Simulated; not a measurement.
**Relaxing P₂Pd**

Computed with DFT PBE, scalar-relativistic, plane waves, PAW.

The start is a database structure of P₂Pd, space group C2/c (No. 15).

The final relaxation ran on this input, with the default PAW datasets:

```yaml
crystal:
  lattice:
    - [3.4715420766, -2.9461862662, 0.0015135028]
    - [3.4715420766, 2.9461862662, 0.0015135028]
    - [-3.112376482, 0.0, 5.0248220808]
  atoms:
    - { symbol: P, position: [0.0622905585, 0.3098382639, 0.3334457714] }
    - { symbol: P, position: [0.6901617361, 0.9377094415, 0.1665542286] }
    - { symbol: P, position: [0.3098382639, 0.0622905585, 0.8334457714] }
    - { symbol: P, position: [0.9377094415, 0.6901617361, 0.6665542286] }
    - { symbol: Pd, position: [0.5, 0.0, 0.5] }
    - { symbol: Pd, position: [0.0, 0.5, 0.0] }
basis:
  ecutwfc: 420
kpoints:
  mp_grid: { grid: [8, 8, 8] }
hamiltonian:
  xc: pbe
scf:
  occupations: { method: gaussian, width: 0.02 }
output:
  forces: true
  stress: true
  eigenvalues: true
relax:
  adjacent_minimum: "off"
  f_tol: 0.01
  max_steps: 80
  cell: { stress_tol: 0.05 }
```

Launched as:

```bash
dft run input.yaml --threads 1 --pin off --max-ram 2560MiB --backend cpu --events-out ev --progress --plain --runs-dir out
```

It took 80 s on 1 thread of Arm Neoverse V1, with other jobs on the host, peak memory 0.62 GiB.

The program printed at the end:

```
SCF converged after 9 iterations
Free energy (F): -16971.193316 eV
Harris-Foulkes:  -16971.193316 eV  (|F-HF|=3.64e-12)
Internal energy: -16971.193316 eV  (E = F + TS)
E sigma→0 (E₀):  -16971.193316 eV
Fermi energy:    11.358866 eV
--- Per-component energies (eV) ---
  E_band       = -517.205155
  E_kinetic    = 1310.909825
  E_local      = -5941.417085  (includes V_loc(G=0)·N_el)
  E_nonlocal   = 564.320562
  E_hartree    = 2452.940730
  E_xc         = -585.803088
  E_vxc        = -669.765490  (∫ρ·V_xc dr)
  E_paw        = -9776.228910  (= ΣΔE_a)
  E_vpaw       = -687.134847  (= ΣTr[D̂ρ^β])
  E_aug_tail   = 0.000424  (compensation charges beyond the density's cutoff)
  E_ewald      = -4995.915774
  E_smearing   =  0.000000  (= −TS)
  E_closure    = 0.000000  (closes the sum)
  Σ components = -16971.193316   (vs F -16971.193316, Δ=0.00e0)
--- Forces (eV/Å), atoms counted from 1 ---
  atom   1  P      0.00277449    -0.00031201    -0.00083516
  atom   2  P     -0.00277449    -0.00031201     0.00083516
  atom   3  P      0.00277449     0.00031201    -0.00083516
  atom   4  P     -0.00277449     0.00031201     0.00083516
  atom   5  Pd     0.00000000     0.00000000     0.00000000
  atom   6  Pd     0.00000000     0.00000000     0.00000000
  max |Σ_I F_I| component: 5.05e-29 eV/Å
--- Stress (GPa, compression-positive) ---
       -0.026127       0.000000      -0.018272
        0.000000      -0.042149       0.000000
       -0.018272       0.000000       0.002097
  P = ⅓ Tr σ = -0.0221 GPa (-0.221 kbar)
--- Relaxed structure (1 steps of the walk, 1 accepted, 1 SCFs on fresh bases) ---
  F+E_penalty+E_count = -16971.19331634 eV   max|allowed force component| = 2.774e-3 eV/Å   (the final SCF, on the basis selected at the relaxed cell)
  cell:  # Å, volume = 102.8136 Å³
    - [3.471542, -2.946186, 0.001514]
    - [3.471542, 2.946186, 0.001514]
    - [-3.112376, 0.0, 5.024822]
  atoms:
    - { symbol: P, position: [0.062291, 0.309838, 0.333446] }
    - { symbol: P, position: [0.690162, 0.937709, 0.166554] }
    - { symbol: P, position: [0.309838, 0.062291, 0.833446] }
    - { symbol: P, position: [0.937709, 0.690162, 0.666554] }
    - { symbol: Pd, position: [0.5, 0.000000, 0.500000] }
    - { symbol: Pd, position: [0.000000, 0.5, 0.0] }
```

Total energies depend on the potentials used, so only differences within one code and one set of settings carry meaning.

The result has space group C2/c (No. 15). P is coordinated by 2 P at 2.23–2.24 Å and 2 Pd at 2.36 Å; Pd is coordinated by 4 P at 2.36 Å.

Against the elements it lies at -0.466 eV/atom. Energies over the elements count from the elements' standard structures at the same level, with no empirical corrections.

Symmetry constrained the relaxation, so the result can be a saddle point.